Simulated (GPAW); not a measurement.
# FeAs2 (Lollingite) (Pnnm) in GPAW: further runs, part 2 of 2

GPAW 26.7.0. The steps go on from the part before.

## (3) Band structure, PBEsol, collinear spin, ferromagnetic start

File run.py:

```python
from ase import Atoms
from ase.dft.bandgap import bandgap
from ase.io import write
from ase.units import GPa
from gpaw import GPAW, PW, setup_paths

setup_paths.insert(0, '.')

atoms = Atoms(['As', 'As', 'As', 'As', 'Fe', 'Fe'],
              cell=[[5.3012, 0.0, 0.0],
                    [0.0, 5.9858, 0.0],
                    [0.0, 0.0, 2.8822]],
              scaled_positions=[[0.3237, 0.8624, 0.5],
                                [0.6763, 0.1376, 0.5],
                                [0.8237, 0.6376, 0.0],
                                [0.1763, 0.3624, 0.0],
                                [0.5, 0.5, 0.5],
                                [0.0, 0.0, 0.0]],
              pbc=True)
atoms.set_initial_magnetic_moments([0.0, 0.0, 0.0, 0.0, 3.0, 3.0])

calc = GPAW(mode=PW(600),
            xc='PBEsol',
            kpts={'size': (4, 3, 6), 'gamma': True},
            occupations={'name': 'fermi-dirac', 'width': 0.05},
            nbands=36,
            convergence={'density': 1e-05, 'energy': 1e-05},
            maxiter=150,
            txt='gpaw.txt')
atoms.calc = calc
energy = atoms.get_potential_energy()
forces = atoms.get_forces()
stress = atoms.get_stress()
calc.write('gs.gpw')
write('result.traj', atoms)
print(f'Energy: {energy:.6f} eV')
print('Forces (eV/A):')
print(forces.round(4))
print('Stress (GPa):', (stress / GPa).round(3))
print('Moments:', calc.get_magnetic_moments().round(3))
print('Fermi level:', round(calc.get_fermi_level(), 4), 'eV')
print(f'Gap: {bandgap(calc)[0]:.4f} eV, direct: {bandgap(calc, direct=True)[0]:.4f} eV')

path = atoms.cell.bandpath('GXSYGZURTZ,YT,UX,SR', npoints=60, eps=1e-4)
bs_calc = calc.fixed_density(kpts=path, symmetry='off', nbands=56,
                             convergence={'bands': 'CBM+6.0', 'eigenstates': 1e-6}, txt='bands.txt')
bs = bs_calc.band_structure()
bs.write('bs.json')
print(f'Gap on the path: {bandgap(bs_calc)[0]:.4f} eV')
```

Potentials or basis: PAW data sets generated in the run's folder for this functional, pw.

The run is started by

```sh
gpaw-setup -f PBEsol As Fe
OMP_NUM_THREADS=1 python run.py
```

gpaw.txt:

```text
__  _  _
 | _ |_)|_||  |
 |__||  | ||/\| - 26.7.0

Input parameters:
  mode=PW(ecut=600.0),
  convergence={'density': 1e-05, 'energy': 1e-05},
  kpts=MonkhorstPack(size=(4, 3, 6), gamma=True),
  maxiter=150,
  nbands=36,
  occupations=Occupations(name='fermi-dirac', width=0.05),
  xc=XC(name='PBEsol')

Diagonalizing LCAO Hamiltonian
Converting LCAO to pw mode
     .------------.
    /|            |
   / |            |
  /  |   As       |
 *   .---Fe-------.
 |  /     As  As /
 | /            /
 |/  As        /
 Fe-----------*

Atoms  # Å, Bohr magnetons
|   | symbol |        x |        y |        z |    initial magnetic moments |
|---|--------|----------|----------|----------|-----------------------------|
| 0 |     As | 1.715998 | 5.162154 | 1.441100 | ( 0.0000,  0.0000,  0.0000) |
| 1 |     As | 3.585202 | 0.823646 | 1.441100 | ( 0.0000,  0.0000,  0.0000) |
| 2 |     As | 4.366598 | 3.816546 | 0.000000 | ( 0.0000,  0.0000,  0.0000) |
| 3 |     As | 0.934602 | 2.169254 | 0.000000 | ( 0.0000,  0.0000,  0.0000) |
| 4 |     Fe | 2.650600 | 2.992900 | 1.441100 | ( 0.0000,  0.0000,  3.0000) |
| 5 |     Fe | 0.000000 | 0.000000 | 0.000000 | ( 0.0000,  0.0000,  3.0000) |

Unit cell  # Å
| periodic |        x |        y |        z |  lengths |    angles |
|----------|----------|----------|----------|----------|-----------|
|      yes | 5.301200 | 0.000000 | 0.000000 | 5.301200 | 90.000000 |
|      yes | 0.000000 | 5.985800 | 0.000000 | 5.985800 | 90.000000 |
|      yes | 0.000000 | 0.000000 | 2.882200 | 2.882200 | 90.000000 |

Number of symmetries: 4
Symmetry operations  # r_c * U_cc + t_c -> r_c
|   | kind |            matrix            |
|---|------|------------------------------|
| 0 |  E   |  1, 0, 0,  0, 1, 0,  0, 0, 1 |
| 1 |  σ   |  1, 0, 0,  0, 1, 0,  0, 0,-1 |
| 2 |  C2  | -1, 0, 0,  0,-1, 0,  0, 0, 1 |
| 3 |  i   | -1, 0, 0,  0,-1, 0,  0, 0,-1 |

BZ-sampling:
  Number of BZ points: 72
  Number of IBZ points: 28

  Monkhorst-Pack size: [4, 3, 6]
  Monkhorst-Pack shift: [0.125, 0.0, 0.08333333333333333]

K-points  # in reciprocal-cell coordinates
[... 125 lines left out ...]
|---------|-|-------------|-------|-------|---------|
|iter:   1| |  -42.347649 | +0.39 |       |  +6.0070|
|iter:   2| |  -41.205979 | -1.54 | -0.59 |  +5.7986|
|iter:   3| |  -40.907510 | -2.13 | -0.70 |  +5.0677|
|iter:   4| |  -41.099847 | -2.44 | -0.86 |  +3.7572|
|iter:   5| |  -42.928686 | -1.74 | -1.12 |  +2.3873|
|iter:   6| |  -41.694848 | -1.80 | -0.90 |  +1.9398|
|iter:   7| |  -41.841932 | -2.10 | -1.17 |  +0.5083|
|iter:   8| |  -41.731869 | -2.37 | -1.12 |  +0.3495|
|iter:   9| |  -41.793917 | -2.40 | -1.43 |  -0.3436|
|iter:  10| |  -41.767836 | -2.95 | -1.58 |  +0.2333|
|iter:  11| |  -41.788568 | -3.06 | -1.93 |  -0.1813|
|iter:  12| |  -41.788506 | -3.59 | -2.10 |  +0.1011|
|iter:  13| |  -41.790687 | -4.57 | -2.37 |  +0.0846|
|iter:  14| |  -41.791658 | -4.23 | -2.50 |  -0.0075|
|iter:  15| |  -41.791604 | -5.01 | -2.75 |  +0.0069|
|iter:  16| |  -41.791605c| -6.06 | -3.18 |  -0.0052|
|iter:  17| |  -41.791639c| -6.35 | -3.48 |  +0.0005|
|iter:  18| |  -41.791637c| -7.72c| -4.15 |  -0.0003|
|iter:  19| |  -41.791638c| -7.65c| -4.62 |  -0.0000|
|iter:  20| |  -41.791638c| -8.28c| -5.02c|  +0.0000|

Converged in 20 steps
Energy contributions relative to reference atoms: (reference = -315012.071517)

Energy contributions:
  Kinetic:          45.955794
  Coulomb:         -40.314372
  Zero:              0.130323
  External:          0.000000
  Xc:              -47.561544
  Entropy:          -0.003677
  Spinorbit:         0.000000
  ----------------------------
  Free energy:     -41.793476
  Extrapolated:    -41.791638

dipole moment: (-12.963743, -14.637888, -26.159758)  # |e|*Ang

Total magnetic moment: (0.000000, 0.000000, 0.000029)

Local magnetic moments
|        x |        y |         z |
|----------|----------|-----------|
| 0.000000 | 0.000000 |  0.000004 |  # As   0
| 0.000000 | 0.000000 |  0.000004 |  # As   1
| 0.000000 | 0.000000 |  0.000001 |  # As   2
| 0.000000 | 0.000000 |  0.000001 |  # As   3
| 0.000000 | 0.000000 |  0.000040 |  # Fe   4
| 0.000000 | 0.000000 | -0.000025 |  # Fe   5

Fermi level: 8.978
Eigenvalues  # (at kpt = [0.000, 0.000, 0.000])
| band index |      eig [eV] | occ [0-1] |      eig [eV] | occ [0-1] |
|------------|---------------|-----------|---------------|-----------|
|          0 |        -5.555 |     1.000 |        -5.555 |     1.000 |
|        ... |               |           |               |           |
|         10 |         7.199 |     1.000 |         7.199 |     1.000 |
|         11 |         7.583 |     1.000 |         7.583 |     1.000 |
|         12 |         7.749 |     1.000 |         7.749 |     1.000 |
|         13 |         7.768 |     1.000 |         7.768 |     1.000 |
|         14 |         8.264 |     1.000 |         8.264 |     1.000 |
|         15 |         8.634 |     0.999 |         8.634 |     0.999 |
[... 8 lines left out ...]
|         24 |        15.154 |     0.000 |        15.154 |     0.000 |
|         25 |        15.277 |     0.000 |        15.277 |     0.000 |
|        ... |               |           |               |           |
|         35 |        21.807 |     0.000 |        21.810 |     0.000 |

Gap: 0.290 eV
Transition (v -> c):
  (s=0, k=5, n=17, [0.00, 0.33, 0.17]) -> (s=1, k=2, n=18, [0.00, 0.00, 0.33])
Direct/indirect transitions are different
Direct gap: 0.495 eV
Transition at: (s=0->1, k=6, n=17, [0.00, 0.33, 0.33])

Forces  # eV/Ang
|        x |        y |       z |
|----------|----------|---------|
| -0.26109 | -0.16846 | 0.00000 |  # As   0
|  0.26109 |  0.16846 | 0.00000 |  # As   1
| -0.26085 |  0.16830 | 0.00000 |  # As   2
|  0.26085 | -0.16830 | 0.00000 |  # As   3
|  0.00000 |  0.00000 | 0.00000 |  # Fe   4
|  0.00000 |  0.00000 | 0.00000 |  # Fe   5

Stress tensor  # eV/Ang^3
|        x |        y |        z |
|----------|----------|----------|
| 0.029221 | 0.000000 | 0.000000 |
| 0.000000 | 0.030075 | 0.000000 |
| 0.000000 | 0.000000 | 0.028264 |

# Writing to gs.gpw (mode='')
```

bands.txt:

```text
Diagonalizing LCAO Hamiltonian
Converting LCAO to pw mode
convergence criteria:
- Maximum integral of absolute [eigenst]ate change: 1e-06 eV^2 / valence electron
maximum number of iterations: 150

SCF iterations
|iter     | |      energy | eigst |  dens |  magmom |
[... 31 lines left out ...]
         [0.5       , 0.        , 0.14285714],
         [0.5       , 0.        , 0.07142857],
         [0.5       , 0.        , 0.        ],
         [0.33333333, 0.        , 0.        ],
[... 37 lines left out ...]
         [0.        , 0.        , 0.5       ],
         [0.5       , 0.        , 0.5       ],
         [0.5       , 0.16666667, 0.5       ],
         [0.5       , 0.33333333, 0.5       ],
         [0.5       , 0.5       , 0.5       ]])),
  maxiter=150,
  nbands=56,
  occupations=Occupations(name='fermi-dirac', width=0.05),
  symmetry=Symmetry(point_group=False, time_reversal=False),
  xc=XC(name='PBEsol')
```

Run time: 8.4 min. Hardware: 1 thread of Arm Neoverse V1, shared host; peak memory 0.72 GiB.

Results:

- Free energy: -41.7935 eV
- Pressure: -4.7 GPa
- Largest force: 0.311 eV/Å
- Band gap on the k mesh: 0.29 eV, indirect (least direct gap 0.50 eV)
- Band gap along the path: 0.27 eV, indirect (least direct gap 0.57 eV)
- Net moment: 0.00 μB per cell

Forces in eV/Å, atoms in the order of the input:
```
As  -0.261 -0.168  0.000
As   0.261  0.168  0.000
As  -0.261  0.168  0.000
As   0.261 -0.168  0.000
Fe   0.000  0.000  0.000
Fe   0.000  0.000  0.000
```

Levels at the corners of the path, in eV from the valence-band top:
Spin up:
```
point  band 15  band 16  band 17  band 18  band 19  band 20  band 21  band 22
    Γ    -0.55    -0.18    -0.16    -0.07     1.65     2.51     4.24     4.78
    X    -0.94    -0.94    -0.32    -0.32     0.55     0.55     1.90     1.90
    S    -0.90    -0.90    -0.44    -0.44     0.83     0.83     1.79     1.79
    Y    -0.59    -0.59    -0.16    -0.16     3.19     3.19     3.64     3.64
    Γ    -0.55    -0.18    -0.16    -0.07     1.65     2.51     4.24     4.78
    Z    -0.24    -0.24    -0.20    -0.20     2.43     2.43     2.94     2.94
    U    -0.94    -0.94    -0.40    -0.40     0.53     0.53     0.91     0.91
    R    -0.80    -0.80    -0.04    -0.04     0.60     0.60     2.47     2.47
    T    -1.06    -1.06    -0.11    -0.11     1.39     1.39     4.34     4.34
    Z    -0.24    -0.24    -0.20    -0.20     2.43     2.43     2.94     2.94
    Y    -0.59    -0.59    -0.16    -0.16     3.19     3.19     3.64     3.64
    T    -1.06    -1.06    -0.11    -0.11     1.39     1.39     4.34     4.34
    U    -0.94    -0.94    -0.40    -0.40     0.53     0.53     0.91     0.91
    X    -0.94    -0.94    -0.32    -0.32     0.55     0.55     1.90     1.90
    S    -0.90    -0.90    -0.44    -0.44     0.83     0.83     1.79     1.79
    R    -0.80    -0.80    -0.04    -0.04     0.60     0.60     2.47     2.47
```
Spin down:
```csv
point,band 15,band 16,band 17,band 18,band 19,band 20,band 21,band 22
Γ,-0.55,-0.18,-0.16,-0.07,1.65,2.51,4.24,4.78
X,-0.94,-0.94,-0.32,-0.32,0.55,0.55,1.90,1.90
S,-0.90,-0.90,-0.44,-0.44,0.83,0.83,1.79,1.79
Y,-0.59,-0.59,-0.16,-0.16,3.19,3.19,3.64,3.64
Γ,-0.55,-0.18,-0.16,-0.07,1.65,2.51,4.24,4.78
Z,-0.24,-0.24,-0.20,-0.20,2.43,2.43,2.94,2.94
U,-0.94,-0.94,-0.40,-0.40,0.53,0.53,0.91,0.91
R,-0.80,-0.80,-0.04,-0.04,0.60,0.60,2.47,2.47
T,-1.06,-1.06,-0.11,-0.11,1.39,1.39,4.34,4.34
Z,-0.24,-0.24,-0.20,-0.20,2.43,2.43,2.94,2.94
Y,-0.59,-0.59,-0.16,-0.16,3.19,3.19,3.64,3.64
T,-1.06,-1.06,-0.11,-0.11,1.39,1.39,4.34,4.34
U,-0.94,-0.94,-0.40,-0.40,0.53,0.53,0.91,0.91
X,-0.94,-0.94,-0.32,-0.32,0.55,0.55,1.90,1.90
S,-0.90,-0.90,-0.44,-0.44,0.83,0.83,1.79,1.79
R,-0.80,-0.80,-0.04,-0.04,0.60,0.60,2.47,2.47
```

Caveat: the starting moments collapsed, and a magnetic state may lie lower.
